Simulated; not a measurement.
Runs of the program on GaSb. It takes space group F-43m (No. 216, cubic). Conventional cell: a = 6.118 Å, b = 6.118 Å, c = 6.118 Å, α = 90.00°, β = 90.00°, γ = 90.00°. Sb (site symmetry -43m) is surrounded by 4 Ga at 2.65 Å. Around Ga (site symmetry -43m) lie 4 Sb at 2.65 Å.

```tsv
task	level	potentials or basis	spin	cell	k mesh	cutoff (eV)	smearing	driver	other keys	mesh quality	gap on the mesh (eV)	pressure (GPa)
relaxation of cell and atoms	PBEsol	built-in PAW	SOC, no magnetisation	relaxed from: cell strained at random at fixed volume	6 × 6 × 6	420	tetrahedron	chain	scf.initial_density.chi_scale = 0; scf.occupations.width = left out; …	not flagged	0.01	0.0
relaxation of the atoms	RPBE	built-in PAW	SOC, no magnetisation	atoms relaxed from: atoms moved at random, drawn with an rms of 0.15 Å	6 × 6 × 6	420	fermi-dirac 0.05 eV	chain	-	not flagged	none	4.0
projected density of states	PBE0+D4	built-in PAW	off	as given	4 × 4 × 4	420	gaussian 0.02 eV	chain	-	coarse	1.52	-1.7
projected density of states	PBE0+D4	built-in PAW	off	as given	4 × 4 × 4	420	gaussian 0.02 eV	-	-	coarse	1.52	-1.7
ladder of functionals	r2SCAN+D3(BJ)+ATM	PseudoDojo standard	SOC, no magnetisation	volume scaled by 0.96	8 × 8 × 8	1088	fermi-dirac 0.15 eV	chain	scf.initial_density.chi_scale = 0.1	not flagged	-	(a)
projected density of states	r2SCAN	NC	SOC, no magnetisation	as given	8 × 8 × 8	1230	gaussian 0.05 eV	chain	-	not flagged	0.25	0.4
```

Task: Fill in the values left out.

Result: (a) 1.2.

Caveats: some runs use coarse meshes; the potentials were made for another functional, which shifts forces and pressure (some runs); the thresholds are loose for stress (some runs); spin-orbit coupling is left out, which moves the levels of the heavy elements (some runs); with tetrahedron occupations forces and stress needn't match the slope of the energy (some runs); the PAW data sets were made with another functional, which shifts forces and pressure a little (some runs); the PAW data sets come from PBE, with cores solved anew for the run's functional, which leaves a small shift of forces and pressure (some runs); the meta-GGA runs on potentials made for a GGA (some runs).

A k mesh can miss the band edges, and rows without SOC leave out spin-orbit coupling on Ga, Sb.

A gap of «none» marks a metal or a gap under the smearing width.

Cost: 6 timed runs behind this (inputs of 2 atoms) needed 13 s to 2.8 min of wall time each (median 82 s), on 2 threads of Arm Neoverse V1. Of these: RPBE relaxation with spin-orbit coupling, 2 min; PBEsol cell relaxation with spin-orbit coupling, 2.3 min. The times give a sense of scale, and aren't a controlled comparison. The hosts were shared, so the times are rough. The program was a development build.
